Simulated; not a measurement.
CdSnF6: the gap from level to level

A database entry relaxed whole under PBEsol at zero pressure (R-3, No. 148):

```
Cd Sn F
1.0
     2.71439    1.56715    4.89114
    -2.71439    1.56715    4.89114
     0.00000   -3.13430    4.89114
Cd Sn F
1 1 6
Direct
  0.50000 0.50000 0.50000
  0.00000 0.00000 0.00000
  0.35924 0.76658 0.10878
  0.10878 0.35924 0.76658
  0.76658 0.10878 0.35924
  0.64076 0.23342 0.89122
  0.89122 0.64076 0.23342
  0.23342 0.89122 0.64076
```

Its volume is 15.60 Å³ an atom, +3.6 % against the entry's 15.06, a cell as deposited in COD (1972).

Single points on this cell with plane-wave PAW DFT (hybrids 420 eV; fermi-dirac occupations of width 0.020 eV; no moments): HSE06 on a 4×4×4 Γ-centred mesh; PBE0 on a 4×4×4 Γ-centred mesh. A PBEsol run on the same cell placed the band edges, to judge whether these meshes hold them.

What does each level give for gap and charges?

The runs give:

```
level  gap (eV), or kind  pressure (GPa)  Bader charge of Cd (e)  Bader charge of Sn (e)  Bader charge of F (e)
HSE06               6.15            -0.3                   +1.60                   +2.87                  -0.75
 PBE0               6.91            -0.3                   +1.60                   +2.87                  -0.74
```

PBE0 keeps its exact exchange at long range, where HSE06 screens it, and its gap is wider by 0.76 eV on their common mesh.

Caveats: the relaxation kept the start's symmetry; HSE06 is read on its mesh and at the zone's corners, PBE0 on its mesh alone; hybrid pressures are good to a few tenths of a GPa; pressure is positive in compression.

Timing: 5 timed runs behind this (inputs of 8 atoms) took 33 s to 4 min of wall time each (median 1.8 min), on 2 threads of Arm Neoverse V1. Launch command: `dft run input.yaml --threads 2 --pin off --max-ram 5632MiB --backend cpu --events-out ev --progress --plain --runs-dir out`. The hosts were shared, and the program was a development build.
